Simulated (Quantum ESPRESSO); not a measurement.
## HfS2: dielectric tensor with LDA

Crystal: HfS2.

```
Hf S
1.0
     3.63966    0.00000    0.00000
    -1.81983    3.15204    0.00000
     0.00000    0.00000    6.05556
Hf S
1 2
Direct
  0.00000 0.00000 0.00000
  0.33333 0.66667 0.23605
  0.66667 0.33333 0.76395
```

The cell is a database's computed one.

```json
{
  "Program": "Quantum ESPRESSO 7.5",
  "Task": "dielectric tensor",
  "Functional": "LDA",
  "Potentials or basis": "PseudoDojo 0.4.1 SR LDA standard",
  "Cutoff": "789 eV",
  "Density cutoff": "3157 eV",
  "k mesh": "8 × 8 × 4, shifted",
  "Occupations": "fermi-dirac, width 0.05 eV",
  "Spin": "no spin polarisation",
  "Form of the LDA correlation": "PW92",
  "Mixing beta": "0.5",
  "Most SCF iterations": "120",
  "SCF threshold": "6e-10 Ry"
}
```

- Pressure: -4.6 GPa
- Largest force: 0.302 eV/Å
- Electronic dielectric tensor (diagonal): 11.13, 11.13, 4.79
- Born charges (mean of the diagonal): Hf +5.27; S -2.68 e

Forces in eV/Å, atoms in the order of the input:
```
Hf   0.000  0.000  0.000
S    0.000  0.000 -0.302
S    0.000  0.000  0.302
```

Stress tensor (GPa, compression positive):
```
-5.21  0.00  0.00
 0.00 -5.21  0.00
 0.00  0.00 -3.38
```

Levels at points of the mesh, in eV from the valence-band top:
```tsv
k point	band 9	band 10	band 11	band 12	band 13	band 14	band 15	band 16
(0.00, 0.00, 0.12)	-2.73	-0.26	0.00	0.00	1.92	1.92	2.66	5.45
```

Electronic dielectric tensor:
```
11.13  0.00  0.00
 0.00 11.13  0.00
 0.00  0.00  4.79
```

Born effective charge tensors (e):
atom 1, Hf
```
7.04 0.00 0.00
0.00 7.04 0.00
0.00 0.00 1.74
```
atom 2, S
```
-3.58  0.00  0.00
 0.00 -3.58  0.00
 0.00  0.00 -0.87
```
atom 3, S
```
-3.58  0.00  0.00
 0.00 -3.58  0.00
 0.00  0.00 -0.87
```

Run time: 15 min on 1 thread of Intel(R) Xeon(R) Processor @ 2.50GHz (Skylake/Cascade Lake), with other jobs on the host, peak memory 0.11 GiB.

Caveat: the mesh is thin for the dielectric tensor, Born charges and intensities, which usually come out too large; the cell is more than 3 GPa from zero pressure, which shifts response properties; the Born charges break their sum rule by 0.08 e, a sign of too thin a mesh. Spin-orbit coupling is left out, which matters for the levels of Hf.
